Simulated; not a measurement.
Crystal: TiNi.

```
Ni Ti
1.0
     2.98807    0.00000    0.00000
     0.00000    2.98807    0.00000
     0.00000    0.00000    2.98807
Ni Ti
1 1
Direct
  0.00000 0.00000 0.00000
  0.50000 0.50000 0.50000
```

The cell comes from a database or a generator and needn't be the stable form of this composition.

- Program: an electronic-structure code
- Task: single point
- Functional: PBEsol
- Potentials or basis: all-electron LAPW, scalar-relativistic
- Cutoff: 279 eV (chosen from the basis error)
- Basis error allowed: 0.001 eV/atom
- k mesh: 9 × 9 × 9
- Occupations: fermi-dirac, width 0.05 eV
- Spin: collinear spin, ferromagnetic start
- Starting moments: [1.0, 1.0] μB

On this cell: pressure -3.1 GPa; largest force zero by symmetry; net moment 0.00 μB per cell; band gap on the k mesh none (metal or under the smearing width).

The same run follows on a disturbed copy (atoms moved at random, drawn with an rms of 0.05 Å):

```
CELL_PARAMETERS angstrom
2.98807 0.00000 0.00000
0.00000 2.98807 0.00000
0.00000 0.00000 2.98807
ATOMIC_POSITIONS crystal
Ni 0.98114 0.00126 0.98664
Ti 0.50187 0.49515 0.50955
```

Q: What does the disturbed cell give?

A: The energy (extrapolated to zero smearing) moves by +9.1 meV/atom; pressure -2.7 GPa; largest force 0.380 eV/Å; net moment 0.00 μB per cell; band gap on the k mesh none (metal or under the smearing width).

Forces in eV/Å, atoms in the order of the input:
```
Ni   0.250 -0.074  0.276
Ti  -0.250  0.074 -0.276
```

Stress tensor (GPa, compression positive):
```
-2.70 -0.03  0.11
-0.03 -2.56 -0.03
 0.11 -0.03 -2.73
```

Caveats: the starting moments weren't kept.

The runs don't all hold the same shells in valence.

Of two timed runs behind this (PBEsol single point; inputs of 2 atoms), the shorter took 12 s of wall time and the longer 2.4 min, on 2 threads of Arm Neoverse V2. Launch command: `dft run input.yaml --threads 2 --pin off --max-ram 6144MiB --backend cpu --events-out ev --progress --plain --runs-dir out`. The hosts were shared with other jobs. The program was a development build.
